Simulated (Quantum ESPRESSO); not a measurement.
Crystal: HgS.

```
Hg S
1.0
     0.00000    2.92585    2.92585
     2.92585    0.00000    2.92585
     2.92585    2.92585    0.00000
Hg S
1 1
Direct
  0.00000 0.00000 0.00000
  0.75000 0.75000 0.75000
```

Measurements of this composition are mostly on another form, of space group No. 152.

Base run:

- Program: Quantum ESPRESSO 7.5
- Functional: PW86PBE
- Potentials or basis: PseudoDojo 0.4.1 SR PBE standard
- Cutoff: 898 eV
- Density cutoff: 3592 eV
- k mesh: 8 × 8 × 8
- Occupations: fermi-dirac, width 0.05 eV
- Spin: no spin polarisation

Its results: band gap on the k mesh none (metal or under the smearing width); pressure 6.8 GPa.

After a change of settings the same cell gave: band gap on the k mesh none (metal or under the smearing width); pressure -1.6 GPa. Which change was it?
A. functional from PW86PBE to EV93
B. functional from PW86PBE to B86bPBE
C. functional from PW86PBE to Q2D
D. functional from PW86PBE to rPW86PBE; dispersion from none to rVV10

C.

Caveats: the potentials were made for another functional, which shifts forces and pressure; spin-orbit coupling is left out, which moves the levels of the heavy elements.

Time and hardware: 5 timed runs behind this (inputs of 2 atoms) took 53 to 82 s of wall time each (median 61 s), on one thread of AMD EPYC 7B13 (Zen 3). Of these: PW86PBE band structure, 53 s; Q2D band structure, 61 s; B86bPBE band structure, 67 s; EV93 band structure, 82 s. The times give a sense of scale, and aren't a controlled comparison. The hosts were shared with other jobs.
